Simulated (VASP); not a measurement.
La3AlN: phonons with PBEsol

La3AlN:

```
CELL_PARAMETERS angstrom
5.09752 0.00000 0.00000
0.00000 5.09752 0.00000
0.00000 0.00000 5.09752
ATOMIC_POSITIONS crystal
La 0.50000 0.00000 0.50000
La 0.00000 0.50000 0.50000
La 0.50000 0.50000 0.00000
Al 0.00000 0.00000 0.00000
N 0.50000 0.50000 0.50000
```

The cell comes from a database or a generator and needn't be the stable form of this composition.

```json
{
  "Program": "VASP 6.6.1",
  "Task": "phonons",
  "Functional": "PBEsol",
  "Potentials or basis": "VASP PAW PBE potentials, release 64 (La, Al, N)",
  "Cutoff": "600 eV",
  "k mesh": "6 × 6 × 6",
  "Occupations": "gaussian, width 0.02 eV",
  "Spin": "no spin polarisation",
  "Ladder": "free",
  "By perturbation theory": "yes",
  "Further INCAR settings": "ALGO = Normal; EDIFF = 1e-08; IBRION = 8; NSW = 1"
}
```

The relaxed volume is 25.42 Å³/atom and the relaxed cell is a = 5.028 Å, b = 5.028 Å, c = 5.028 Å, α = 90.00°, β = 90.00°, γ = 90.00°. The space group after relaxing (to 0.05 Å) is Pm-3m (No. 221), the electronic dielectric tensor (diagonal) is 873.28 and the born charges (mean of the diagonal) is La -0.43; Al -0.23; N +1.51 e. The highest phonon frequency at Γ, LO-TO splitting left out is 327 cm⁻¹.

The path:
| step | energy change (eV) | largest force (eV/Å) | pressure (GPa) | volume (Å³) |
| --- | --- | --- | --- | --- |
| 1 | 0.0000 | 0.0000 | -2.77 | 132.46 |
| 2 | -0.0286 | 0.0000 | 1.92 | 123.86 |
| 3 | -0.0478 | 0.0000 | 0.00 | 127.11 |

Final structure:
```
CELL_PARAMETERS angstrom
5.02793 0.00000 0.00000
0.00000 5.02793 0.00000
0.00000 0.00000 5.02793
ATOMIC_POSITIONS crystal
La 0.50000 0.00000 0.50000
La 0.00000 0.50000 0.50000
La 0.50000 0.50000 0.00000
Al 0.00000 0.00000 0.00000
N 0.50000 0.50000 0.50000
```

Phonon frequencies in cm⁻¹ (negative: imaginary):
```
              q point                                            frequencies
(0.000, 0.000, 0.000)  -1 -1 -1 73 73 73 137 137 137 148 148 148 327 327 327
```

Electronic dielectric tensor:
```
873.28   0.00   0.00
  0.00 873.28   0.00
  0.00   0.00 873.28
```

Born effective charge tensors (e):
atom 1, La
```
-0.40  0.00  0.00
 0.00 -0.48  0.00
 0.00  0.00 -0.40
```
atom 2, La
```
-0.48  0.00  0.00
 0.00 -0.40  0.00
 0.00  0.00 -0.40
```
atom 3, La
```
-0.40  0.00  0.00
 0.00 -0.40  0.00
 0.00  0.00 -0.48
```
atom 4, Al
```
-0.23  0.00  0.00
 0.00 -0.23  0.00
 0.00  0.00 -0.23
```
atom 5, N
```
1.51 0.00 0.00
0.00 1.51 0.00
0.00 0.00 1.51
```

It took 15 min on 4 MPI ranks on Intel(R) Xeon(R) 6975P-C (Granite Rapids), with other jobs on the host, peak memory 0.81 GiB a rank.

Caveat: the PAW data sets were made with another functional, which shifts forces and pressure a little. The run has no spin-orbit coupling, so splittings on La are missing.
